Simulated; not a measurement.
**CaF2: symmetry broken, then relaxed**

The task, for CaF2: disturb the structure and relax it again.

Method: DFT PBE, scalar-relativistic, plane waves, PAW.

3 further runs of the same task are left out: 3 set aside as unsound or not needed.

## Step 1: The structure to begin with

Symmetry: Fm-3m, No. 225, cubic system. Conventional cell: a = 5.510 Å, b = 5.510 Å, c = 5.510 Å, α = 90.00°, β = 90.00°, γ = 90.00°. Ca (site symmetry m-3m) has 8 F at 2.39 Å as nearest neighbours. F (site symmetry -43m) is surrounded by 4 Ca at 2.39 Å.

Coordinates:

```cif
data_structure
_symmetry_space_group_name_H-M 'Fm-3m'
_symmetry_Int_Tables_number 225
_cell_length_a 5.5104
_cell_length_b 5.5104
_cell_length_c 5.5104
_cell_angle_alpha 90.000
_cell_angle_beta 90.000
_cell_angle_gamma 90.000
_cell_volume 167.32
loop_
_atom_site_label
_atom_site_type_symbol
_atom_site_symmetry_multiplicity
_atom_site_Wyckoff_symbol
_atom_site_fract_x
_atom_site_fract_y
_atom_site_fract_z
_atom_site_occupancy
Ca1 Ca 4 a 0.00000 0.00000 0.00000 1
F1 F 8 c 0.75000 0.75000 0.25000 1
```

It is built from the cell relaxed beforehand with the same method (13.94 Å³/atom).

## Step 2: Zero of energy

The cell is repeated 2 times, 6 atoms in all. The reference gives a free energy of -6879.6217 eV, pressure 0.02 GPa, largest force 0.000 eV/Å and gap on the mesh 7.14 eV. It was computed beforehand with the settings of the runs below.

## Step 3: The disturbance

Cell sheared at random, sigma 0.1, atoms nudged by 0.01 Å. Displacements in the unstrained cell, with the mean shift removed:

```
atom  ux (Å)  uy (Å)  uz (Å)
 Ca1  -0.001   0.017   0.008
 Ca2  -0.002  -0.003   0.004
  F3   0.005  -0.013   0.012
  F4  -0.007  -0.004  -0.008
  F5   0.007   0.011  -0.002
  F6  -0.002  -0.007  -0.015
```

Strain (xx, yy, zz, yz, xz, xy; engineering shear): (-0.0428, 0.0971, -0.0542, -0.1341, -0.0579, 0.0632).

## Step 4: The disturbed cell, one point

The input, input.yaml:

```yaml
crystal:
  lattice:
    - [-0.0073645527, -2.8379188663, -2.420954432]
    - [-2.5574317192, 0.0976681528, -2.5259871375]
    - [2.8838423807, 3.4794276442, -5.4760530892]
  atoms:
    - { symbol: Ca, position: [-0.0054055682, 0.0010309587, 0.0006524264] }
    - { symbol: Ca, position: [0.5004255021, 0.4997609476, 0.499191828] }
    - { symbol: F, position: [0.1278783895, 0.1214313222, 0.623154522] }
    - { symbol: F, position: [0.6262330664, 0.6272503964, 0.1246800752] }
    - { symbol: F, position: [0.3728871781, 0.3742782918, 0.8767550355] }
    - { symbol: F, position: [0.877981432, 0.8762480833, 0.3755661129] }
basis:
  ecutwfc: 420
kpoints:
  mp_grid: { grid: [6, 6, 6] }
hamiltonian:
  xc: pbe
scf:
  occupations: { method: gaussian, width: 0.05 }
output:
  forces: true
  stress: true
  eigenvalues: true
```

Started as:

```
dft run input.yaml --threads 1 --pin off --max-ram 2560MiB --backend cpu --events-out ev --progress --plain --runs-dir out
```

The log of the run, cut to the lines that bear on the results:

```text
Warning: RAYON_NUM_THREADS=1 ignored (pool sized by the plan → 1); use --threads N
[...]
Pseudopotentials: kind: paw
Pseudopotential: Ca, paw, valence charge 10, recommended cutoff 420 eV (normal), Ca.paw
Pseudopotential: F, paw, valence charge 7, recommended cutoff 420 eV (normal), F.paw
Functional definition: PBE
[...]
Crystal: 6 atoms, lattice volume = 82.581 Å³
Basis set: ecut = 420 eV, 1605 PW (Γ), exchange–correlation on 50×50×96 points (8 copies of the dense FFT grid, shifted against one another)
Bands: 30, of which v1, the nominal top of the filled ones, is band 24 counted from 1 (23 counted from 0)
Symmetry: 1 space group operations
Space group: P1 (ITA 1), of the structure as read, at distance tolerance 4.4e-5 Å
k-points: 112 of 216 (time reversal used)
[...]
SCF iter   1: F=—  HF=-6879.032333 eV  |F-HF|=—  |Δ(HF+E_count)|=         —  Δρ=9.14e-4  dr2=4.92e-4  ethr=1.77e-3  ⟨swp⟩=8.6  Hψ=17775  notcnv=0
[...]
SCF iter   6: F=-6879.033554 eV  HF=-6879.033554 eV  |F-HF|=6.63e-8  |Δ(HF+E_count)|=   2.61e-7  Δρ=1.01e-5  dr2=8.05e-8  ethr=2.08e-10  ⟨swp⟩=5.4  Hψ=14355  notcnv=0
[...]
SCF converged after 6 iterations
Free energy (F): -6879.033554 eV
[...]
E sigma→0 (E₀):  -6879.033554 eV
Fermi energy:    6.817520 eV
[...]
--- Forces (eV/Å), atoms counted from 1 ---
  atom   1  Ca     0.00566906    -0.10307402    -0.08367557
  atom   2  Ca     0.01860596    -0.03425948    -0.03706495
  atom   3  F      0.24346455    -0.01685916    -0.12681145
  atom   4  F      0.31683255     0.03535658     0.00250493
  atom   5  F     -0.31300475     0.05574408     0.08907699
  atom   6  F     -0.27156976     0.06308404     0.15596915
[...]
--- Stress (GPa, compression-positive) ---
        7.766160      -0.915523       0.852774
       -0.915524      -7.883563       3.694825
        0.852774       3.694823       8.858871
  P = ⅓ Tr σ = 2.9138 GPa (29.138 kbar)
--- Band table (eV; the first three rows and the last of 112) ---
[...]
```

Wall time 21 s (1 thread of Arm Neoverse V1, shared host); peak memory 0.43 GiB.

## Step 5: Changed: starting moments, spin_polarized true, accuracy low, ecutwfc left out

The input, input.yaml:

```yaml
crystal:
  lattice:
    - [-0.0073645527, -2.8379188663, -2.420954432]
    - [-2.5574317192, 0.0976681528, -2.5259871375]
    - [2.8838423807, 3.4794276442, -5.4760530892]
  atoms:
    - { symbol: Ca, position: [-0.0054055682, 0.0010309587, 0.0006524264], spin: 1.0 }
    - { symbol: Ca, position: [0.5004255021, 0.4997609476, 0.499191828], spin: 1.0 }
    - { symbol: F, position: [0.1278783895, 0.1214313222, 0.623154522], spin: 1.0 }
    - { symbol: F, position: [0.6262330664, 0.6272503964, 0.1246800752], spin: 1.0 }
    - { symbol: F, position: [0.3728871781, 0.3742782918, 0.8767550355], spin: 2.0 }
    - { symbol: F, position: [0.877981432, 0.8762480833, 0.3755661129], spin: 3.0 }
kpoints:
  mp_grid: { grid: [6, 6, 6] }
hamiltonian:
  xc: pbe
scf:
  occupations: { method: gaussian, width: 0.05 }
output:
  forces: true
  eigenvalues: true
  stress: true
magnetization:
  spin_polarized: true
accuracy: low
```

Started as:

```
dft run input.yaml --threads 1 --pin off --max-ram 2560MiB --backend cpu --events-out ev --progress --plain --runs-dir out
```

The log of the run, cut to the lines that bear on the results:

```text
Warning: RAYON_NUM_THREADS=1 ignored (pool sized by the plan → 1); use --threads N
[...]
[... 4 set-up lines as earlier in the session ...]
[...]
Crystal: 6 atoms, lattice volume = 82.581 Å³
Basis set: ecut = 420 eV, 1605 PW (Γ), exchange–correlation on 50×50×96 points (8 copies of the dense FFT grid, shifted against one another)
Bands: 35, of which v1, the nominal top of the filled ones, is band 24 counted from 1 (23 counted from 0)
[... 2 set-up lines as earlier in the session ...]
Magnetic group: BNS 1.1 (UNI 1), of the structure as read, at distance tolerance 4.4e-5 Å
k-points: 112 of 216 (time reversal used)
[...]
Starting moments: Σ|m| = 9 μB on 6 of 6 sites
[...]
WARN: the starting moments were not kept: the SCF closed with an absolute magnetisation of 1.6e-6 μB, where they sum to 9 μB in size (6 sites). That is at most 0.1 of that sum. Measured as dr2_m measures the in/out step, that magnetisation stands 6.1e-13 eV from none, at or under the [...]
Absolute magnetization: 0.0000 μB (∫|ρ↑−ρ↓|, with the PAW one-centre terms)
Spin contamination: 0.0000 ħ² per cell (⟨S²⟩ above its minimum at these occupations)
Per-site moments (μB) at R_I (Å): [(6.076841230076582e-9, 0.9338020726097165), (8.122747219665503e-9, 0.9346527539968693), (1.8125532773351374e-7, 0.9414031615630488), (2.0118823415949034e-7, 0.9357100940665819), (6.313101009695075e-8, 0.9338020726097165), (8.311421783838673e-8, [...]
Free energy (F): -6879.033554 eV
[...]
E sigma→0 (E₀):  -6879.033554 eV
Fermi energy:    6.817635 eV
[...]
--- Forces (eV/Å), atoms counted from 1 ---
  atom   1  Ca     0.00565489    -0.10307494    -0.08366202
  atom   2  Ca     0.01862016    -0.03424865    -0.03707506
  atom   3  F      0.24347701    -0.01685620    -0.12682047
  atom   4  F      0.31684475     0.03535857     0.00249671
  atom   5  F     -0.31301644     0.05574000     0.08908456
  atom   6  F     -0.27158215     0.06308041     0.15597690
[...]
--- Stress (GPa, compression-positive) ---
        7.766540      -0.915538       0.852760
       -0.915538      -7.883232       3.694756
        0.852760       3.694756       8.859211
  P = ⅓ Tr σ = 2.9142 GPa (29.142 kbar)
--- Band table (eV; the first three rows and the last of 224) ---
[...]
```

Wall time 1.8 min (1 thread of Arm Neoverse V1, shared host); peak memory 0.59 GiB.

```
    run     ending  energy change  pressure (GPa)  gap (eV)  force (eV/Å)  cycles     time
 step 4  converged              0             2.9      6.47          0.33       6     21 s
variant  converged   0.0 meV/atom             2.9      6.47          0.33      16  1.8 min
```

With the changed spin polarisation and accuracy level the energy stays within 0.5 meV/atom: no moment survives, so both runs end on the same non-magnetic state.

## Step 6: Relaxing from there

Changes to input.yaml since step 4:

```diff
@@ -24 +24,5 @@
   eigenvalues: true
+relax:
+  adjacent_minimum: "off"
+  f_tol: 0.01
+  max_steps: 80
```

Started as:

```
dft run input.yaml --threads 1 --pin off --max-ram 2560MiB --backend cpu --events-out ev --progress --plain --runs-dir out
```

The log of the run, cut to the lines that bear on the results:

```text
Warning: output.stress: scf.convergence.dr2_threshold = 1e-7 eV (the SCF's general default) is looser than the 6e-10 eV advised for a printed stress (1e-10 eV for each atom of the cell: 6). What an SCF threshold leaves in a stress goes as its square root, and in the free energy as the [...]
Warning: RAYON_NUM_THREADS=1 ignored (pool sized by the plan → 1); use --threads N
[...]
[... 4 set-up lines as earlier in the session ...]
[...]
Crystal: 6 atoms, lattice volume = 82.581 Å³
Basis set: ecut = 420 eV, 1605 PW (Γ), exchange–correlation on 50×50×96 points (8 copies of the dense FFT grid, shifted against one another)
Bands: 30, of which v1, the nominal top of the filled ones, is band 24 counted from 1 (23 counted from 0)
[... 2 set-up lines as earlier in the session ...]
[...]
  atom   3  F      0.00137633    -0.00583793    -0.00246071
  atom   4  F     -0.00000873    -0.00627369    -0.00098537
  atom   5  F     -0.00165432     0.00534126     0.00188680
  atom   6  F      0.00043548     0.00711316     0.00133212
[...]
--- Stress (GPa, compression-positive) ---
        7.192609      -0.816740       1.189980
       -0.816739      -8.578055       3.044324
        1.189980       3.044325       8.275908
  P = ⅓ Tr σ = 2.2968 GPa (22.968 kbar)
--- Band table (eV; the first three rows and the last of 112) ---
[...]
--- Relaxed structure (4 steps of the walk, 4 accepted, 0 SCFs on fresh bases) ---
  F+E_penalty+E_count = -6879.05647610 eV   max|allowed force component| = 7.150e-3 eV/Å
  atoms:
    - { symbol: Ca, position: [-0.00026769520227030655, 1.3054962536519121e-5, 9.512919791961144e-5] }
    - { symbol: Ca, position: [0.5002500988623698, 0.49999393735013875, 0.4999315796719049] }
    - { symbol: F, position: [0.1310259748632462, 0.11576155231491003, 0.6272793546638837] }
    - { symbol: F, position: [0.630498166465319, 0.6158484138699055, 0.12749743745785674] }
    - { symbol: F, position: [0.3689423860305102, 0.38422441857737544, 0.8727164974309446] }
    - { symbol: F, position: [0.8695510688808248, 0.8841586229251331, 0.3724800015774902] }
```

It took 88 s on 1 thread of Arm Neoverse V1, shared host; peak memory 0.46 GiB.

Step by step:

| step | E - E(step 1) (eV/cell) | largest force component (eV/Å) |
| --- | --- | --- |
| 1 | 0.0000 | 0.3168 |
| 2 | -0.0215 | 0.0627 |
| 3 | -0.0229 | 0.0071 |
| 4 | -0.0229 | 0.0072 |

Step 1 is the start.

## Step 7: A run with other settings

Changes to input.yaml since step 6:

```diff
@@ -17,9 +17,10 @@
 hamiltonian:
-  xc: pbe
+  xc: pbe96
 scf:
   occupations: { method: gaussian, width: 0.05 }
+  max_iter: 50
 output:
   forces: true
+  eigenvalues: true
   stress: true
-  eigenvalues: true
 relax:
```

Started as:

```
dft run input.yaml --threads 1 --pin off --max-ram 2560MiB --backend cpu --events-out ev --progress --plain --runs-dir out
```

The log of the run:

```text
Error: YAML parse error: error: line 18 column 7: hamiltonian.xc: unknown variant `pbe96`, expected one of `lda`, `lda-pw`, `pw92`, `pbe`, `pbesol`, `rpbe`, `revpbe`, `blyp`, `pbe0`, `revpbe0`, `b3lyp`, `b3lyp5`, `hse06`, `wpbeh`, `hiss`, `lc_wpbe`, `cam_b3lyp`, `hf`, `r2scan`, `r2scanh`, `r2scan0`, `r2scan50`
  --> <input>:18:7
   |
16 |   mp_grid: { grid: [6, 6, 6] }
17 | hamiltonian:
18 |   xc: pbe96
   |       ^ hamiltonian.xc: unknown variant `pbe96`, expected one of `lda`, `lda-pw`, `pw92`, `pbe`, `pbesol`, `rpbe`, `revpbe`, `blyp`, `pbe0`, `revpbe0`, `b3lyp`, `b3lyp5`, `hse06`, `wpbeh`, `hiss`, `lc_wpbe`, `cam_b3lyp`, `hf`, `r2scan`, `r2scanh`, `r2scan0`, `r2scan50`
19 | scf:
20 |   occupations: { method: gaussian, width: 0.05 }
   |
```

Wall time 0.02 s (1 thread of Arm Neoverse V1, shared host); peak memory 0.021 GiB.

## Step 8: Why it ended so

The run ended at the input check. Its message: «line 18 column 7: hamiltonian.xc: unknown variant `pbe96`, expected one of `lda`, `lda-pw`, `pw92`, `pbe`, `pbesol`, `rpbe`, `revpbe`, `blyp`, ...»

In the input, hamiltonian.xc is pbe96. No functional of that name is defined in this program.

Remedy: set hamiltonian.xc to pbe. Any name on the list would pass the check; a listed functional of a like name need not be the same functional.

## Step 9: Summary of results

| quantity | value |
| --- | --- |
| cost of the disturbance | 98.0 meV/atom |
| end of the relaxation, from the reference | +94.2 meV/atom |
| final space group | P-1 (tolerance 0.05 Å; reference Fm-3m) |
| step 5, run with starting moments, spin_polarized true, accuracy low, ecutwfc left out (against step 4) | 0.0 meV/atom |
| step 7, run with xc pbe96 (against step 6) | refused |

It ends 94.2 meV/atom above the reference, since the strained cell was held fixed.
